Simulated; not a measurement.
**NbRu: enthalpy under pressure, worked through**

All numbers below come from DFT PBE, scalar-relativistic, plane waves, PAW. (420 eV cutoff, 14×14×14 k-mesh, Gaussian smearing of 0.10 eV, no spin polarisation)

The relaxed crystal:

```
Nb Ru
1.0
     3.17332    0.00000    0.00000
     0.00000    3.17332    0.00000
     0.00000    0.00000    3.17332
Nb Ru
1 1
Direct
  0.00000 0.00000 0.00000
  0.50000 0.50000 0.50000
```

Cell and atoms were relaxed at each target pressure within the start's symmetry (Pm-3m), at zero temperature; other phases can be more stable under pressure. H = E + PV with P the target; E is the free energy at the smearing used, whose derivative the pressure is, per atom and counted from zero pressure.

```csv
P (GPa),V (Å³/atom),E − E0 (meV),H − H0 (meV)
0,15.978,0.0,0.0
3,15.779,1.8,297.3
8,15.474,12.2,784.9
15,15.094,39.4,1452.5
30,14.412,133.8,2832.4
60,13.387,416.2,5429.7
```

Thermodynamics gives dH/dP = V along a relaxed path. Integrate V over P by the trapezoid rule and compare with the computed enthalpies.

With 1 eV/Å³ = 160.22 GPa, each step adds the mean volume times ΔP / 160.22:
| P (GPa) | ∫V dP (meV) | H − H0 (meV) | difference (meV) |
| --- | --- | --- | --- |
| 3 | 297.3 | 297.3 | 0.0 |
| 8 | 785.0 | 784.9 | 0.1 |
| 15 | 1452.7 | 1452.5 | 0.3 |
| 30 | 2833.9 | 2832.4 | 1.5 |
| 60 | 5436.6 | 5429.7 | 7.0 |

V(P) curves upward, so the trapezoid rule runs high; integrating a smooth curve through the same points puts that excess at about 6.8 meV at 60 GPa, against the 7.0 meV found.

At 60 GPa, how much of the enthalpy change is stored energy and how much is the PV term?

E rises by 416 meV/atom and PV is 60 × 13.387 / 160.22 = 5013 meV/atom, so PV makes 92 % of ΔH. So between rival structures at high pressure a small difference in volume can outweigh the difference in energy: 1 % of this volume is worth 50.1 meV/atom at this pressure.

What bulk modulus do the lowest pressures give?

From the pressures that the runs reached, -2.99 GPa (16.190 Å³) and 2.99 GPa (15.779 Å³), B = −ΔP/Δln V = 5.98 / 0.0257 = 233 GPa, a mean over that range.

Cost: 7 of the runs behind this (inputs of 2 atoms) needed 22 to 36 s of wall time each (median 27 s), on one thread of Arm Neoverse V1 (where recorded). For example: PBE cell relaxation, 22 s. Some hosts were shared with other jobs. The program was a development build.
